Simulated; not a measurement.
NbN: the change of pressure with volume per atom

Results calculated with an electronic-structure code, not measured. Periodic Kohn-Sham DFT of a crystal at fixed atoms; pressure and stress are positive in compression; the energy is the free energy less that of spherical unpolarised free atoms; site moments are those in the method's own spheres, positive along +z.

Cell of the first row (space group P6_3/mmc, No. 194):
```
cell vectors (Å)
   2.9064     0.0000     0.0000
  -1.4532     2.5170     0.0000
   0.0000     0.0000     5.4249
atoms (fractions of the cell vectors)
Nb  0.33333  0.66667  0.25000
Nb  0.66667  0.33333  0.75000
N   0.00000  0.00000  0.00000
N   0.00000  0.00000  0.50000
```

Settings of every row: method frozen-core PAW; functional LDA; relativity scalar; k mesh 13x13x6; filling fermi-dirac; smearing width 0.03 eV; wave cutoff 420 eV; paw set soft_2.

Atom start moment: 0 on all atoms.

Limits: PAW files made with PBE.

| row | volume per atom (Å³) | pressure (GPa) |
| --- | --- | --- |
| 1 | 9.922 | 13.01 |
| 2 | 10.133 | 4.678 |
| 3 | 10.344 | -2.794 |
| 4 | 10.449 | ? |
| 5 | 10.661 | -12.576 |
| 6 | 10.766 | -15.495 |
| 7 | 10.977 | -20.871 |
| 8 | 11.188 | -25.684 |

Question: what pressure should row 4 give?

Worked fit of pressure. Take u = (V_r/V)^(2/3) − 1 with V_r = 10.661 Å³ an atom, which is twice the finite (Eulerian) strain; such expansions in the strain, on which the Birch-Murnaghan equation of state is built, carry the rest volume and the bulk modulus. The shown rows have u = 0.04906, 0.03444, 0.02033, 0, -0.00651, -0.01928, -0.03165. Least squares give pressure = −12.5857 + 454.641 × u + 1318.78 × u² + 989.2 × u³ GPa; a parabola predicts inner rows, each left out in turn, worse (root mean square 0.021 against 0.0091 GPa). The rows lie off it by 0.000, 0.001, -0.005, 0.010, -0.005, -0.003, 0.001 (root mean square 0.0048 GPa). The pressure vanishes at u = 0.0257, or V = 10.26 Å³ an atom, and there the bulk modulus at fixed shape and fractions is B = −V dP/dV = (2/3)(1 + u) dP/du = 359 GPa. Letting shape and atoms relax would as a rule lower it, by much in layered, chain or molecular crystals. The withheld row has u = 0.01348, so the fit gives −12.5857 + 454.641 × (0.01348) + 1318.78 × (0.01348)² + 989.2 × (0.01348)³ = -6.215 GPa.

The calculation gave -6.235 GPa. The fit lies 0.020 GPa (0.052 % of the column's range) above it; its largest miss of a shown row is 0.010 GPa.

Time and hardware: 8 timed runs behind this (inputs of 4 atoms) took 5.2 to 6.9 s of wall time each (median 5.5 s), on one thread of Arm Neoverse V1 or Intel Xeon Platinum 8259CL (Skylake/Cascade Lake). Launch command: `dft run input.yaml --threads 1 --pin off --max-ram 4096MiB --backend cpu --events-out ev --progress --plain --runs-dir out`. The hosts were shared, so the times are rough. The program was a development build.
